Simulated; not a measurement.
## How far is PAW off for Na₂S?

```yaml
crystal:
  lattice:
    - [4.42690, 0.00000, 0.00000]
    - [-2.21345, 3.83381, 0.00000]
    - [0.00000, 0.00000, 5.81500]
  atoms:
    - { symbol: Na, position: [0.00000, 0.00000, 0.00000] }
    - { symbol: Na, position: [0.00000, 0.00000, 0.50000] }
    - { symbol: Na, position: [0.33333, 0.66667, 0.75000] }
    - { symbol: Na, position: [0.66667, 0.33333, 0.25000] }
    - { symbol: S, position: [0.33333, 0.66667, 0.25000] }
    - { symbol: S, position: [0.66667, 0.33333, 0.75000] }
```

Atoms are numbered in the order listed.

The cell comes from COD entry 2106221, which wasn't checked; take it as a given geometry.

All numbers are computed: DFT, PBE, PAW with the program's default frozen-core files, scalar-relativistic; DFT, PBE, all-electron PAW with datasets made for the crystal, scalar-relativistic; DFT, PBE, all-electron LAPW, scalar-relativistic.

For PAW: a Γ-centred 7×7×5 k mesh, Fermi–Dirac smearing of 0.03 eV, cutoff 420 eV, no spin polarisation. The crystal-made all-electron datasets (AE datasets) take a cutoff of 220 eV at this cell. LAPW targets a basis error of 0.5 meV/atom. The runs share mesh, smearing and spin set-up. Plane-wave (PAW) pressures include the program's estimate of the Pulay term.

Stress and pressure are positive in compression.

Levels count from the top of the valence band.

| quantity | PAW | AE datasets | LAPW |
| --- | --- | --- | --- |
| pressure (GPa) | 10.63 | 10.65 | 10.65 |
| stress xx (GPa) | 10.84 | 10.86 | 10.86 |
| stress zz (GPa) | 10.21 | 10.21 | 10.21 |
| band gap (eV) | 2.483 | 2.482 | 2.482 |
| highest filled level at K (eV) | -1.459 | -1.458 | -1.458 |
| lowest empty level at K (eV) | 4.494 | 4.494 | 4.494 |
| highest filled level at Γ (eV) | 0.000 | 0.000 | 0.000 |
| lowest empty level at Γ (eV) | 2.483 | 2.482 | 2.482 |
| highest filled level at L (eV) | -0.969 | -0.969 | -0.969 |
| lowest empty level at L (eV) | 4.278 | 4.279 | 4.279 |
| field gradient Vzz at Na1 (10²¹ V/m²) | 0.88 | 0.89 | – |
| field gradient Vzz at Na3 (10²¹ V/m²) | 0.68 | 0.70 | – |
| field gradient Vzz at S5 (10²¹ V/m²) | -1.96 | -1.95 | – |

PAW's pressure differs from the LAPW value by -0.02 GPa.

Time and hardware: 3 timed runs behind this (inputs of 6 atoms) took 17 to 31 s of wall time each, on 2 threads (processor not recorded). The program was a development build.
